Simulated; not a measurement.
## Band table of SrCd

```yaml
crystal:
  lattice:
    - [4.03563, 0.00000, 0.00000]
    - [0.00000, 4.03563, 0.00000]
    - [0.00000, 0.00000, 4.03563]
  atoms:
    - { symbol: Sr, position: [0.50000, 0.50000, 0.50000] }
    - { symbol: Cd, position: [0.00000, 0.00000, 0.00000] }
```

Atom numbers follow the list: Sr1, Cd2.

Structure from Materials Project entry mp-30496 (possibly hypothetical), not relaxed further.

Level of theory: DFT, PBE, all-electron LAPW, Dirac equation with spin-orbit coupling.

The runs use a Γ-centred 9×9×9 k mesh, Fermi–Dirac smearing of 0.05 eV, basis error target 0.5 meV/atom, no spin polarisation.

Path points, in fractions of the reciprocal vectors: Γ (0.000, 0.000, 0.000), X (0.000, 0.500, 0.000), M (0.500, 0.500, 0.000), R (0.500, 0.500, 0.500). Levels in eV from the Fermi level, one of each degenerate spinor pair; bands 27 to 53, counted from the lowest band of the run. The gap is zero.

```
# k(1/Å) point b27 b29 b31 b33 b35 b37 b39 b41 b43 b45 b47 b49 b51 b53
0.000 Γ -18.59 -17.43 -17.43 -8.99 -8.99 -8.32 -8.32 -8.23 -5.76 1.32 1.32 3.59 4.03 4.03
0.156 - -18.59 -17.45 -17.43 -8.99 -8.98 -8.32 -8.31 -8.24 -5.64 1.12 1.35 3.36 3.67 3.71
0.311 - -18.61 -17.48 -17.43 -8.99 -8.97 -8.31 -8.29 -8.24 -5.31 0.39 1.44 2.94 3.12 3.66
0.467 - -18.62 -17.52 -17.42 -8.98 -8.95 -8.31 -8.27 -8.24 -4.78 -0.69 1.56 2.52 2.66 4.28
0.623 - -18.64 -17.56 -17.42 -8.98 -8.94 -8.31 -8.25 -8.25 -4.10 -1.77 1.67 2.24 2.37 5.14
0.778 X -18.65 -17.57 -17.42 -8.98 -8.94 -8.31 -8.25 -8.24 -3.61 -2.41 1.71 2.15 2.27 5.15
0.934 - -18.65 -17.57 -17.42 -8.98 -8.94 -8.31 -8.26 -8.24 -3.58 -2.27 1.79 1.93 2.31 4.95
1.090 - -18.66 -17.58 -17.44 -8.98 -8.95 -8.30 -8.27 -8.23 -3.48 -1.87 1.33 1.93 2.59 4.53
1.246 - -18.67 -17.59 -17.46 -8.98 -8.96 -8.31 -8.29 -8.21 -3.34 -1.26 0.66 1.90 3.03 4.13
1.401 - -18.68 -17.61 -17.46 -8.98 -8.97 -8.32 -8.30 -8.19 -3.18 -0.54 0.14 1.47 3.51 3.87
1.557 M -18.69 -17.62 -17.46 -8.98 -8.97 -8.33 -8.30 -8.19 -3.11 -0.09 -0.04 1.06 3.77 3.78
1.777 - -18.68 -17.60 -17.46 -8.98 -8.96 -8.32 -8.30 -8.20 -3.31 -0.52 0.04 1.75 3.40 3.87
1.997 - -18.65 -17.56 -17.46 -8.98 -8.96 -8.30 -8.29 -8.24 -4.02 -0.36 0.32 2.26 2.98 4.14
2.217 - -18.62 -17.50 -17.45 -8.98 -8.96 -8.30 -8.28 -8.25 -4.90 0.52 0.72 2.30 2.96 4.53
2.438 - -18.60 -17.45 -17.44 -8.99 -8.98 -8.31 -8.31 -8.24 -5.53 1.11 1.24 2.85 3.40 4.15
2.658 Γ -18.59 -17.43 -17.43 -8.99 -8.99 -8.32 -8.32 -8.23 -5.76 1.32 1.32 3.59 4.03 4.03
2.928 - -18.60 -17.45 -17.45 -8.98 -8.98 -8.31 -8.31 -8.24 -5.42 1.13 1.18 2.40 3.59 3.74
3.197 - -18.64 -17.50 -17.49 -8.97 -8.96 -8.28 -8.28 -8.27 -4.53 0.71 0.83 1.27 3.12 3.16
3.467 - -18.68 -17.55 -17.54 -8.96 -8.95 -8.31 -8.24 -8.24 -3.40 0.06 0.20 1.24 3.15 3.20
3.737 - -18.71 -17.58 -17.58 -8.95 -8.94 -8.32 -8.20 -8.19 -2.24 -0.57 -0.45 0.97 3.51 3.82
4.006 R -18.72 -17.60 -17.60 -8.94 -8.94 -8.32 -8.18 -8.18 -0.88 -0.82 -0.71 -0.71 4.31 4.52
4.226 - -18.71 -17.59 -17.58 -8.95 -8.94 -8.32 -8.19 -8.18 -1.98 -0.70 -0.54 0.72 3.57 3.89
4.447 - -18.69 -17.59 -17.53 -8.96 -8.94 -8.32 -8.24 -8.20 -2.81 -0.77 0.01 2.23 2.93 3.03
4.667 - -18.67 -17.58 -17.48 -8.97 -8.95 -8.30 -8.27 -8.22 -3.30 -1.44 0.85 2.32 2.61 3.55
4.887 - -18.65 -17.57 -17.43 -8.98 -8.94 -8.30 -8.26 -8.23 -3.54 -2.14 1.75 1.87 2.35 4.67
5.107 X -18.65 -17.57 -17.42 -8.98 -8.94 -8.31 -8.25 -8.24 -3.61 -2.41 1.71 2.15 2.27 5.15
6.208 R -18.72 -17.60 -17.60 -8.94 -8.94 -8.32 -8.18 -8.18 -0.88 -0.82 -0.71 -0.71 4.31 4.52
6.364 - -18.72 -17.60 -17.58 -8.94 -8.94 -8.32 -8.19 -8.18 -1.66 -0.76 -0.65 0.28 3.73 4.31
6.519 - -18.71 -17.60 -17.55 -8.95 -8.95 -8.33 -8.22 -8.18 -2.31 -0.59 -0.50 1.54 2.67 4.13
6.675 - -18.70 -17.61 -17.51 -8.97 -8.96 -8.33 -8.26 -8.18 -2.76 -0.37 -0.29 1.80 2.96 3.95
6.831 - -18.69 -17.62 -17.47 -8.98 -8.97 -8.33 -8.29 -8.19 -3.03 -0.17 -0.11 1.25 3.82 3.84
6.986 M -18.69 -17.62 -17.46 -8.98 -8.97 -8.33 -8.30 -8.19 -3.11 -0.09 -0.04 1.06 3.77 3.78
```

The run behind this (2 atoms in its input) needed 62 s (wall time) on one thread (processor not recorded). The program was a development build.
